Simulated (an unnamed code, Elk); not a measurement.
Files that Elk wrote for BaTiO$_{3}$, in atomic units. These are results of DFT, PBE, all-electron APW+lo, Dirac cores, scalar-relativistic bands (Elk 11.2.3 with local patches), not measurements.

```xyz
5
Lattice="4.0073 0.0000 0.0000 0.0000 4.0073 0.0000 0.0000 0.0000 4.0073" Properties=species:S:1:pos:R:3 pbc="T T T"
Ba    2.0036    2.0036    2.0036
Ti    0.0000    0.0000    0.0000
O     2.0036    0.0000    0.0000
O     0.0000    2.0036    0.0000
O     0.0000    0.0000    2.0036
```

The cell is COD entry 1507757, as deposited and not checked against the literature; nothing was relaxed.

Settings: a Γ-centred 6×6×6 k mesh, Fermi–Dirac smearing of 0.0272 eV, R·Kmax = 8 on the mean sphere radius, lmax = 10, no spin polarisation; local orbitals for empty d or f shells were added to the species files; the unnamed code's LAPW agrees with Elk's plain run of this crystal within 0.15 eV in the gap (where the two part, Elk's levels and gaps are left out).

EVALCORE.OUT

```
Species :    1 (Ba), atom :    1
 n =  1, l =  0, k =  1 :   -1367.545694    
 n =  2, l =  0, k =  1 :   -215.5316228    
 n =  2, l =  1, k =  1 :   -202.9790545    
 n =  2, l =  1, k =  2 :   -188.9497177    
 n =  3, l =  0, k =  1 :   -44.98664778    
 n =  3, l =  1, k =  1 :   -39.72054329    
 n =  3, l =  1, k =  2 :   -37.00853545    
 n =  3, l =  2, k =  2 :   -27.77457007    
 n =  3, l =  2, k =  3 :   -27.19645606    
 n =  4, l =  0, k =  1 :   -8.305280197    
 n =  4, l =  1, k =  1 :   -6.391243920    
 n =  4, l =  1, k =  2 :   -5.826114958    
Species :    2 (Ti), atom :    1
 n =  1, l =  0, k =  1 :   -178.3761062    
 n =  2, l =  0, k =  1 :   -19.22837388    
 n =  2, l =  1, k =  1 :   -15.96189694    
 n =  2, l =  1, k =  2 :   -15.74989179    
Species :    3 (O), atom :    1
 n =  1, l =  0, k =  1 :   -18.21903941    
Species :    3 (O), atom :    2
 n =  1, l =  0, k =  1 :   -18.21903941    
Species :    3 (O), atom :    3
 n =  1, l =  0, k =  1 :   -18.21903941
```

EFG.OUT

```
(electric field gradient tensor is in Cartesian coordinates)
Species :    1 (Ba), atom :    1
 EFG tensor :
 -0.1660186501E-15  0.2918655506E-16 -0.6902373934E-16
  0.2918655506E-16 -0.2242583433E-15 -0.7441856976E-16
 -0.6902373934E-16 -0.7441856976E-16  0.3902769934E-15
 trace :   0.3500570267E-29
 eigenvalues :
 -0.2397361330E-15 -0.1684620553E-15  0.4081981883E-15
Species :    2 (Ti), atom :    1
 EFG tensor :
 -0.4808675345E-15  0.2801234057E-16  0.1951021874E-16
  0.2801234057E-16 -0.2236759777E-15 -0.3801610695E-16
  0.1951021874E-16 -0.3801610695E-16  0.7045435123E-15
 trace :  -0.1281898971E-29
 eigenvalues :
 -0.4843482792E-15 -0.2220334296E-15  0.7063817088E-15
Species :    3 (O), atom :    1
 EFG tensor :
 -0.2765230454     -0.5901891378E-16 -0.1423025852E-15
 -0.5901891378E-16  0.1382615227     -0.1133576321E-15
 -0.1423025852E-15 -0.1133576321E-15  0.1382615227    
 trace :   0.1054711873E-14
 eigenvalues :
 -0.2765230454      0.1382615227      0.1382615227    
Species :    3 (O), atom :    2
 EFG tensor :
  0.1382615227     -0.2261360116E-16 -0.8373865073E-16
 -0.2261360116E-16 -0.2765230454     -0.1212534308E-16
 -0.8373865073E-16 -0.1212534308E-16  0.1382615227    
 trace :   0.4274358645E-14
 eigenvalues :
 -0.2765230454      0.1382615227      0.1382615227    
Species :    3 (O), atom :    3
 EFG tensor :
  0.1382615227      0.2456199445E-15 -0.9612954190E-16
  0.2456199445E-15  0.1382615227      0.1624414783E-15
 -0.9612954190E-16  0.1624414783E-15 -0.2765230454    
 trace :   0.9436895709E-15
 eigenvalues :
 -0.2765230454      0.1382615227      0.1382615227
```

LINENGY.OUT

```
Species : 1 (Ba), atom : 1
 APW functions :
  l = 0, energy derivative = 0 :   0.1500000000    
  l = 1, energy derivative = 0 :   0.1500000000    
  l = 2, energy derivative = 0 :   0.1500000000    
  l = 3, energy derivative = 0 :   0.1500000000    
  l = 4, energy derivative = 0 :   0.1500000000    
  l = 5, energy derivative = 0 :   0.1500000000    
  l = 6, energy derivative = 0 :   0.1500000000    
  l = 7, energy derivative = 0 :   0.1500000000    
  l = 8, energy derivative = 0 :   0.1500000000    
  l = 9, energy derivative = 0 :   0.1500000000    
  l = 10, energy derivative = 0 :   0.1500000000    
 local-orbital functions :
  l.o. = 1, l = 0, energy derivative = 0 :   0.1500000000    
  l.o. = 1, l = 0, energy derivative = 1 :   0.1500000000    
  l.o. = 2, l = 1, energy derivative = 0 :   0.1500000000    
  l.o. = 2, l = 1, energy derivative = 1 :   0.1500000000    
  l.o. = 3, l = 2, energy derivative = 0 :   0.1500000000    
  l.o. = 3, l = 2, energy derivative = 1 :   0.1500000000    
  l.o. = 4, l = 2, energy derivative = 0 :   0.1500000000    
  l.o. = 4, l = 2, energy derivative = 0 :   -2.643041186    
  l.o. = 5, l = 0, energy derivative = 0 :   0.1500000000    
  l.o. = 5, l = 0, energy derivative = 0 :  -0.4941866668    
  l.o. = 6, l = 1, energy derivative = 0 :   0.1500000000    
  l.o. = 6, l = 1, energy derivative = 0 :   0.1972466182    
  l.o. = 7, l = 3, energy derivative = 0 :   0.5000000000    
  l.o. = 7, l = 3, energy derivative = 1 :   0.5000000000    
  l.o. = 8, l = 3, energy derivative = 0 :   0.5000000000    
  l.o. = 8, l = 3, energy derivative = 1 :   0.5000000000    
  l.o. = 8, l = 3, energy derivative = 2 :   0.5000000000    
Species : 2 (Ti), atom : 1
 APW functions :
  l = 0, energy derivative = 0 :   0.1500000000    
  l = 1, energy derivative = 0 :   0.1500000000    
  l = 2, energy derivative = 0 :   0.1500000000    
  l = 3, energy derivative = 0 :   0.1500000000    
  l = 4, energy derivative = 0 :   0.1500000000    
  l = 5, energy derivative = 0 :   0.1500000000    
  l = 6, energy derivative = 0 :   0.1500000000    
  l = 7, energy derivative = 0 :   0.1500000000    
  l = 8, energy derivative = 0 :   0.1500000000    
  l = 9, energy derivative = 0 :   0.1500000000    
  l = 10, energy derivative = 0 :   0.1500000000    
 local-orbital functions :
  l.o. = 1, l = 0, energy derivative = 0 :   0.1500000000    
  l.o. = 1, l = 0, energy derivative = 1 :   0.1500000000    
  l.o. = 2, l = 1, energy derivative = 0 :   0.1500000000    
  l.o. = 2, l = 1, energy derivative = 1 :   0.1500000000    
  l.o. = 3, l = 2, energy derivative = 0 :   0.1500000000    
  l.o. = 3, l = 2, energy derivative = 1 :   0.1500000000    
  l.o. = 4, l = 0, energy derivative = 0 :   0.1500000000    
  l.o. = 4, l = 0, energy derivative = 0 :   -1.770269345    
  l.o. = 5, l = 1, energy derivative = 0 :   0.1500000000    
  l.o. = 5, l = 1, energy derivative = 0 :  -0.8760485230    
  l.o. = 6, l = 2, energy derivative = 0 :   0.1500000000    
  l.o. = 6, l = 2, energy derivative = 1 :   0.1500000000    
  l.o. = 6, l = 2, energy derivative = 2 :   0.1500000000    
Species : 3 (O), atom : 1
 APW functions :
  l = 0, energy derivative = 0 :   0.1500000000    
  l = 1, energy derivative = 0 :   0.1500000000    
  l = 2, energy derivative = 0 :   0.1500000000    
  l = 3, energy derivative = 0 :   0.1500000000    
  l = 4, energy derivative = 0 :   0.1500000000    
  l = 5, energy derivative = 0 :   0.1500000000    
  l = 6, energy derivative = 0 :   0.1500000000    
  l = 7, energy derivative = 0 :   0.1500000000    
  l = 8, energy derivative = 0 :   0.1500000000    
  l = 9, energy derivative = 0 :   0.1500000000    
  l = 10, energy derivative = 0 :   0.1500000000    
 local-orbital functions :
  l.o. = 1, l = 0, energy derivative = 0 :   0.1500000000    
  l.o. = 1, l = 0, energy derivative = 1 :   0.1500000000    
  l.o. = 2, l = 1, energy derivative = 0 :   0.1500000000    
  l.o. = 2, l = 1, energy derivative = 1 :   0.1500000000    
  l.o. = 3, l = 0, energy derivative = 0 :   0.1500000000    
  l.o. = 3, l = 0, energy derivative = 0 :   0.6554370195E-01
  l.o. = 4, l = 1, energy derivative = 0 :   0.1500000000    
  l.o. = 4, l = 1, energy derivative = 1 :   0.1500000000    
  l.o. = 4, l = 1, energy derivative = 2 :   0.1500000000    
Species : 3 (O), atom : 2
 APW functions :
  l = 0, energy derivative = 0 :   0.1500000000    
  l = 1, energy derivative = 0 :   0.1500000000    
  l = 2, energy derivative = 0 :   0.1500000000    
  l = 3, energy derivative = 0 :   0.1500000000    
  l = 4, energy derivative = 0 :   0.1500000000    
  l = 5, energy derivative = 0 :   0.1500000000    
  l = 6, energy derivative = 0 :   0.1500000000    
  l = 7, energy derivative = 0 :   0.1500000000    
  l = 8, energy derivative = 0 :   0.1500000000    
  l = 9, energy derivative = 0 :   0.1500000000    
  l = 10, energy derivative = 0 :   0.1500000000    
 local-orbital functions :
  l.o. = 1, l = 0, energy derivative = 0 :   0.1500000000    
  l.o. = 1, l = 0, energy derivative = 1 :   0.1500000000    
  l.o. = 2, l = 1, energy derivative = 0 :   0.1500000000    
  l.o. = 2, l = 1, energy derivative = 1 :   0.1500000000    
  l.o. = 3, l = 0, energy derivative = 0 :   0.1500000000    
  l.o. = 3, l = 0, energy derivative = 0 :   0.6554370195E-01
  l.o. = 4, l = 1, energy derivative = 0 :   0.1500000000    
  l.o. = 4, l = 1, energy derivative = 1 :   0.1500000000    
  l.o. = 4, l = 1, energy derivative = 2 :   0.1500000000    
Species : 3 (O), atom : 3
 APW functions :
  l = 0, energy derivative = 0 :   0.1500000000    
  l = 1, energy derivative = 0 :   0.1500000000    
  l = 2, energy derivative = 0 :   0.1500000000    
  l = 3, energy derivative = 0 :   0.1500000000    
  l = 4, energy derivative = 0 :   0.1500000000    
  l = 5, energy derivative = 0 :   0.1500000000    
  l = 6, energy derivative = 0 :   0.1500000000    
  l = 7, energy derivative = 0 :   0.1500000000    
  l = 8, energy derivative = 0 :   0.1500000000    
  l = 9, energy derivative = 0 :   0.1500000000    
  l = 10, energy derivative = 0 :   0.1500000000    
 local-orbital functions :
  l.o. = 1, l = 0, energy derivative = 0 :   0.1500000000    
  l.o. = 1, l = 0, energy derivative = 1 :   0.1500000000    
  l.o. = 2, l = 1, energy derivative = 0 :   0.1500000000    
  l.o. = 2, l = 1, energy derivative = 1 :   0.1500000000    
  l.o. = 3, l = 0, energy derivative = 0 :   0.1500000000    
  l.o. = 3, l = 0, energy derivative = 0 :   0.6554370195E-01
  l.o. = 4, l = 1, energy derivative = 0 :   0.1500000000    
  l.o. = 4, l = 1, energy derivative = 1 :   0.1500000000    
  l.o. = 4, l = 1, energy derivative = 2 :   0.1500000000
```

Q: The reference level, the valence-band top, lies at 0.30072 Ha. How far below it, in eV, is the 4p3/2 level of the first atom?

A: 166.72 eV.

Wall time with 5 atoms in the input: unnamed code, 77 s, on 2 threads of Arm Neoverse V1. The hosts were shared, and the unnamed code was a development build.
